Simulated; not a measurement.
**AgBr: strain and displacement**

```
CELL_PARAMETERS angstrom
0.00000 2.88605 2.88605
2.88605 0.00000 2.88605
2.88605 2.88605 0.00000
ATOMIC_POSITIONS crystal
Ag 0.50000 0.50000 0.50000
Br 0.00000 0.00000 0.00000
```

Atom numbers follow the list: Ag1, Br2.

Conventional cell: a = 5.772 Å, b = 5.772 Å, c = 5.772 Å, α = 90.00°, β = 90.00°, γ = 90.00°. Ag (atom 1) is surrounded by 6 Br at 2.89 Å. Around Br (atom 2) lie 6 Ag at 2.89 Å.

The geometry is COD entry 9011682, unchecked; take it as a test cell.

All numbers below come from an electronic-structure code, DFT, LDA, all-electron PAW with datasets made for the crystal, scalar-relativistic.

Numerical set-up: a Γ-centred 7×7×7 k mesh, Fermi–Dirac smearing of 0.03 eV, cutoff 260 eV (chosen by the program for this cell), no spin polarisation.

The unchanged cell is at -4.83 GPa.

Semilocal functionals give too small gaps.

x, y and z are the Cartesian axes of the cell as listed; fractional coordinates follow a strain, and an engineering shear is twice the off-diagonal strain component.

Vzz stands for the principal value of largest size of the field-gradient tensor, whatever its axis.

Spin–orbit coupling is left out, which moves gradients at and beside heavy atoms by some per cent and at worst by a factor of two.

Q: One change gave: energy change under 1 meV/atom; stress change (xx, yy, zz, yz, xz, xy) 0.00, 0.00, 0.00, 0.19, 0.19, 0.19 GPa, compression positive; Vzz in 10²¹ V/m²: Ag1 0 → 0.39 (η = 0.00), Br2 0 → -2.03 (η = 0.00); gap on the k mesh 0.45 → 0.44 eV. Which change was it?
A. equal xy, yz and zx engineering shear strains of -1 %
B. equal xy, yz and zx engineering shear strains of +3 %
C. equal xy, yz and zx engineering shear strains of +1 %
D. equal xy, yz and zx engineering shear strains of +2 %
E. equal xy, yz and zx engineering shear strains of -3 %
F. equal xy, yz and zx engineering shear strains of -2 %

A: F. For equal xy, yz and zx engineering shear strains of -3 %: energy change +1 meV/atom; stress change (xx, yy, zz, yz, xz, xy) -0.01, -0.01, -0.01, 0.28, 0.28, 0.28 GPa, compression positive; Vzz in 10²¹ V/m²: Ag1 0 → 0.58 (η = 0.00), Br2 0 → -3.02 (η = 0.00); gap on the k mesh 0.45 → 0.43 eV. For equal xy, yz and zx engineering shear strains of -1 %: energy change under 1 meV/atom; stress change (xx, yy, zz, yz, xz, xy) 0.00, 0.00, 0.00, 0.10, 0.10, 0.10 GPa, compression positive; Vzz in 10²¹ V/m²: Ag1 0 → 0.19 (η = 0.00), Br2 0 → -1.02 (η = 0.00); gap on the k mesh 0.45 → 0.44 eV. For equal xy, yz and zx engineering shear strains of +2 %: energy change under 1 meV/atom; stress change (xx, yy, zz, yz, xz, xy) 0.00, 0.00, 0.00, -0.20, -0.20, -0.20 GPa, compression positive; Vzz in 10²¹ V/m²: Ag1 0 → -0.39 (η = 0.00), Br2 0 → 2.09 (η = 0.00); gap on the k mesh 0.45 → 0.43 eV. For equal xy, yz and zx engineering shear strains of +1 %: energy change under 1 meV/atom; stress change (xx, yy, zz, yz, xz, xy) 0.00, 0.00, 0.00, -0.10, -0.10, -0.10 GPa, compression positive; Vzz in 10²¹ V/m²: Ag1 0 → -0.19 (η = 0.00), Br2 0 → 1.04 (η = 0.00); gap on the k mesh 0.45 → 0.44 eV. For equal xy, yz and zx engineering shear strains of +3 %: energy change +1 meV/atom; stress change (xx, yy, zz, yz, xz, xy) -0.01, -0.01, -0.01, -0.30, -0.30, -0.30 GPa, compression positive; Vzz in 10²¹ V/m²: Ag1 0 → -0.58 (η = 0.00), Br2 0 → 3.16 (η = 0.00); gap on the k mesh 0.45 → 0.43 eV.

Cost: 7 timed runs behind this (inputs of 2 atoms) took 4.5 to 7.5 s of wall time each (median 4.6 s), on one thread of Arm Neoverse V2 or Intel Xeon Platinum 8488C (Sapphire Rapids). Launch command: `dft run input.yaml --threads 1 --pin off --max-ram 3072MiB --backend cpu --events-out ev --progress --plain --runs-dir out`. The hosts were shared with other jobs. The program was a development build.
